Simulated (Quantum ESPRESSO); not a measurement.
# CdCl2 in Quantum ESPRESSO: convergence with density cutoff

Input of the first run (density cutoff 240 Ry); the others differ in this setting and in those tied to it:

File pw.in:

```
&CONTROL
  calculation = 'scf'
  prefix = 'pwscf'
  outdir = './tmp'
  pseudo_dir = './pseudo'
  tprnfor = .true.
  tstress = .true.
  disk_io = 'nowf'
/
&SYSTEM
  ibrav = 0
  nat = 3
  ntyp = 2
  ecutwfc = 60
  ecutrho = 240
  nbnd = 20
  occupations = 'smearing'
  smearing = 'fd'
  degauss = 0.00367493
/
&ELECTRONS
  conv_thr = 6d-10
  electron_maxstep = 120
  mixing_beta = 0.5
/
ATOMIC_SPECIES
Cd   112.4140 Cd.pbe-dn-rrkjus_psl.0.3.1.UPF
Cl    35.4500 cl_pbe_v1.4.uspp.F.UPF
CELL_PARAMETERS angstrom
   1.9250000000    1.1113992682    5.8200000000
  -1.9250000000    1.1113992682    5.8200000000
   0.0000000000   -2.2227985364    5.8200000000
ATOMIC_POSITIONS crystal
Cd     0.0000000000    0.0000000000    0.0000000000
Cl     0.7500000000    0.7500000000    0.7500000000
Cl     0.2500000000    0.2500000000    0.2500000000
K_POINTS automatic
8 8 8 0 0 0
```

Potentials or basis: SSSP 1.3 efficiency PBE.

The run is started by

```bash
$ OMP_NUM_THREADS=1 pw.x -in pw.in > pw.out
```

Hardware: 1 thread of Arm Neoverse V1 (shared host).

```csv
density cutoff,"energy less the tightest run, at zero smearing (meV/atom)",SCF cycles,CPU time (s),peak memory (GiB)
240 Ry,-0.17,10,210,0.22
300 Ry,-0.08,10,210,0.27
360 Ry,-0.03,10,220,0.32
420 Ry,-0.01,10,230,0.38
480 Ry,-0.01,10,240,0.44
600 Ry,0.00,10,240,0.57
720 Ry,0.00,10,260,0.72
960 Ry,0.00,10,270,1
```

Against the tightest run, the energy stays within 1 meV/atom from 240 Ry on. The tightest run that finished is the yardstick and may itself not be fully converged.

Quantum ESPRESSO was version 7.5.
